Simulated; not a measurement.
The system is ZrS3.

```xyz
8
Lattice="5.1785 0.0000 0.0000 0.0000 3.6516 0.0000 -1.1882 0.0000 9.1208" Properties=species:S:1:pos:R:3 pbc="T T T"
Zr    3.2901    0.9129    3.1760
Zr    0.7002    2.7387    5.9448
S     2.2588    2.7387    1.6070
S     1.7315    0.9129    7.5138
S     3.2899    2.7387    5.0419
S     0.7004    0.9129    4.0789
S    -0.3281    0.9129    7.5164
S     4.3184    2.7387    1.6044
```

The cell comes from a database or a generator and needn't be the stable form of this composition.

- Program: an electronic-structure code
- Task: relaxation of cell and atoms
- Functional: PBE
- Potentials or basis: built-in PAW
- Cutoff: 420 eV (not typed: the program's choice for these potentials)
- k mesh: 5 × 7 × 3
- Occupations: fermi-dirac, width 0.05 eV
- Spin: no spin polarisation

At the start: volume 21.56 Å³/atom.

Problem. How do energy, volume and symmetry change on relaxing?

Solution. It ends after 8 steps and the volume is 23.20 Å³/atom (+7.6 %); space group P2_1/m (No. 11, to 0.05 Å).

Step by step:
| step | energy change (eV) | largest force (eV/Å) | volume (Å³) |
| --- | --- | --- | --- |
| 1 | 0.0000 | 0.3688 | 172.47 |
| 2 | -0.0280 | 0.1106 | 177.39 |
| 3 | -0.0373 | 0.0611 | 181.10 |
| 4 | -0.0386 | 0.0111 | 182.24 |
| 5 | -0.0394 | 0.0142 | 184.18 |
| 6 | -0.0395 | 0.0040 | 185.20 |
| 7 | -0.0395 | 0.0077 | 185.62 |
| 8 | -0.0416 | 0.0077 | 185.62 |

Final structure:
```
Zr S
1.0
     5.19137    0.00000    0.02290
     0.00000    3.65060    0.00000
    -1.15084    0.00000    9.78933
Zr S
2 6
Direct
  0.71975 0.25000 0.35852
  0.28025 0.75000 0.64148
  0.48534 0.75000 0.19759
  0.51466 0.25000 0.80241
  0.76058 0.75000 0.54965
  0.23942 0.25000 0.45035
  0.11325 0.25000 0.80160
  0.88675 0.75000 0.19840
```

Caveat: the plane-wave basis is chosen anew once the cell has moved, so the energies of steps on either side of that aren't comparable; this functional lacks dispersion, which binds the layers, so the pressure and a relaxed spacing across them are unreliable.

Time and hardware: the PBE cell relaxation behind this (8 atoms in its input) took 36 s of wall time on 4 threads of Arm Neoverse V2, with a peak memory of 0.61 GiB. Command: `dft run input.yaml --threads 4 --pin off --max-ram 11264MiB --backend cpu --events-out ev --progress --plain --runs-dir out`. The host was shared, and the program was a development build.
